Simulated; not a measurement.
## CuO (Tenorite): relaxation of cell and atoms with PBEsol

Crystal: CuO (Tenorite).

```
CELL_PARAMETERS angstrom
2.34465 -1.71340 0.00000
2.34465 1.71340 0.00000
-0.86055 0.00000 5.05944
ATOMIC_POSITIONS crystal
Cu 0.49680 0.00320 0.50000
Cu 0.00320 0.49680 0.00000
O 0.40560 0.57140 0.75370
O 0.57140 0.40560 0.25370
```

```json
{"Program": "unnamed code", "Task": "relaxation of cell and atoms", "Functional": "PBEsol", "Potentials or basis": "all-electron LAPW, scalar-relativistic", "Basis error allowed": "0.002 eV/atom", "k mesh": "10 × 10 × 5", "Occupations": "fermi-dirac, width 0.05 eV", "Spin": "no spin polarisation"}
```

```json
{
  "Relaxed volume": "10.67 Å³/atom",
  "Relaxed cell": "a = 2.895 Å, b = 2.895 Å, c = 5.090 Å, α = 90.01°, β = 90.01°, γ = 89.82°",
  "Space group after relaxing (to 0.05 Å)": "P4_2/mmc (No. 131)",
  "Energy gained by relaxing": "48.2 meV/atom",
  "Ionic steps": "12",
  "Pressure after relaxing": "0.0 GPa"
}
```

Step by step:
```
step  energy change (eV)  largest force (eV/Å)  volume (Å³)
   1              0.0000                0.7567        40.65
   2             -0.0415                0.6031        40.71
   3             -0.1233                0.1174        41.26
   4             -0.1497                0.1586        41.90
   5             -0.1688                0.0919        41.58
   6             -0.1782                0.1060        43.23
   7             -0.1860                0.0028        42.65
   8             -0.1861                0.0000        42.65
   9             -0.1923                0.0001        42.65
  10             -0.1927                0.0003        42.66
  11             -0.1928                0.0001        42.66
  12             -0.1928                0.0001        42.66
```

Final structure:
```
Cu O
1.0
     2.04400   -2.04381    0.16139
     2.04400    2.04381    0.16139
    -0.40195    0.00000    5.07453
Cu O
2 2
Direct
  0.49425 0.99425 0.50185
  0.99425 0.49425 0.00185
  0.49418 0.49432 0.75185
  0.49432 0.49418 0.25185
```

Run time: 4.2 min on 2 threads of Intel(R) Xeon(R) 6975P-C (Granite Rapids) (shared host), peak memory 0.84 GiB.

Caveat: the run has no spin polarisation. Zero-point motion and thermal expansion aren't in these numbers.
